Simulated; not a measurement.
# BaLi2Si: the cost of one run

Method: DFT PBE, scalar-relativistic, plane waves, PAW.

## 1. The system as given

It takes space group Pmmn (No. 59, orthorhombic). Conventional cell: a = 4.740 Å, b = 6.750 Å, c = 6.250 Å, α = 90.00°, β = 90.00°, γ = 90.00°. Ba (site symmetry mm2) has 4 Si at 3.44 to 3.61 Å and 8 Li at 3.47 to 3.55 Å as nearest neighbours. Si (site symmetry mm2) is surrounded by 6 Li at 2.50 to 2.98 Å and 4 Ba at 3.44 to 3.61 Å.

As a file:

```
Ba Li Si
1.0
     4.74000    0.00000    0.00000
     0.00000    6.75000    0.00000
     0.00000    0.00000    6.25000
Ba Li Si
2 4 2
Direct
  0.00000 0.00000 0.09800
  0.50000 0.50000 0.90200
  0.00000 0.25000 0.59800
  0.00000 0.75000 0.59800
  0.50000 0.25000 0.40200
  0.50000 0.75000 0.40200
  0.00000 0.50000 0.30200
  0.50000 0.00000 0.69800
```

Source of the structure: the Crystallography Open Database.

(A quick probe on a coarse mesh, which set the mesh and smearing, is not shown.)

## 3. Rough relaxation on the coarse mesh

The input, input.yaml:

```yaml
crystal:
  lattice:
    - [4.74, 0.0, 0.0]
    - [0.0, 6.75, 0.0]
    - [0.0, 0.0, 6.25]
  atoms:
    - { symbol: Ba, position: [0.0, 0.0, 0.098] }
    - { symbol: Ba, position: [0.5, 0.5, 0.902] }
    - { symbol: Li, position: [0.0, 0.25, 0.598] }
    - { symbol: Li, position: [0.0, 0.75, 0.598] }
    - { symbol: Li, position: [0.5, 0.25, 0.402] }
    - { symbol: Li, position: [0.5, 0.75, 0.402] }
    - { symbol: Si, position: [0.0, 0.5, 0.302] }
    - { symbol: Si, position: [0.5, 0.0, 0.698] }
basis:
  ecutwfc: 420
kpoints:
  mp_grid: { grid: [4, 4, 4] }
hamiltonian:
  xc: pbe
scf:
  occupations: { method: gaussian, width: 0.1 }
output:
  forces: true
  stress: true
  eigenvalues: true
relax:
  adjacent_minimum: "off"
  f_tol: 0.05
  max_steps: 80
  cell: { stress_tol: 0.5 }
```

**Question.** How long does this run take on 1 thread of an x86-64 CPU, shared host, and how much memory does it need?

About 51 s, with a peak of 0.61 GiB.
